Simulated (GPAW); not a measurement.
ZrC: relaxation of cell and atoms with PBEsol+D4

Crystal: ZrC.

```xyz
2
Lattice="0.0000 2.3650 2.3650 2.3650 0.0000 2.3650 2.3650 2.3650 0.0000" Properties=species:S:1:pos:R:3 pbc="T T T"
Zr    2.3650    2.3650    2.3650
C     0.0000    0.0000    0.0000
```

```yaml
Program: GPAW 26.7.0
Task: relaxation of cell and atoms
Functional: PBEsol
Dispersion: D4
Potentials_or_basis: PAW data sets generated in the run's folder for this functional
Cutoff: 800 eV
Basis: pw
k_mesh: 10 × 10 × 10
Occupations: fermi-dirac, width 0.05 eV
Spin: no spin polarisation
Maxiter: 150
Optimizer: BFGS
Fmax: 0.02 eV/Å
Max_steps: 60
Convergence: density=1e-05 forces=0.0001
```

```
Relaxed volume                         : 12.57 Å³/atom
Relaxed cell                           : a = 3.288 Å, b = 3.288 Å, c = 3.288 Å, α = 60.00°, β = 60.00°, γ = 60.00°
Space group after relaxing (to 0.05 Å) : Fm-3m (No. 225)
Energy gained by relaxing              : 23.2 meV/atom
Ionic steps                            : 4
Pressure after relaxing                : 0.0 GPa
Band gap on the k mesh                 : none (metal or under the smearing width)
Dispersion energy per atom             : -0.149 eV
```

Step by step:
| step | energy change (eV) | largest force (eV/Å) | pressure (GPa) | volume (Å³) |
| --- | --- | --- | --- | --- |
| 1 | 0.0000 | 0.0000 | -11.12 | 26.46 |
| 2 | -0.0289 | 0.0000 | -7.13 | 25.94 |
| 3 | -0.0464 | 0.0000 | 0.42 | 25.09 |
| 4 | -0.0465 | 0.0000 | -0.01 | 25.13 |

Final structure:
```
Zr C
1.0
     0.00000    2.32494    2.32494
     2.32494    0.00000    2.32494
     2.32494    2.32494    0.00000
Zr C
1 1
Direct
  0.50000 0.50000 0.50000
  0.00000 0.00000 0.00000
```

Levels at points of the mesh, in eV from the Fermi level:
```csv
k point,band 6,band 7,band 8,band 9,band 10,band 11
"(0.00, 0.00, 0.00)",0.95,0.95,0.95,1.05,1.05,1.05
"(0.50, 0.00, 0.00)",-5.47,-3.05,-3.05,4.65,4.65,5.52
"(0.50, 0.50, 0.00)",-2.02,-1.92,0.09,0.09,4.62,5.89
"(0.50, 0.50, 0.50)",-5.47,-3.05,-3.05,4.65,4.65,5.52
```

Run time: 3.5 min on 1 thread of Arm Neoverse V1, on a shared host, peak memory 0.36 GiB.

Caveat: the real-space grid changes only in steps as the cell moves; pairwise dispersion overbinds metals, which lowers pressure and volume.
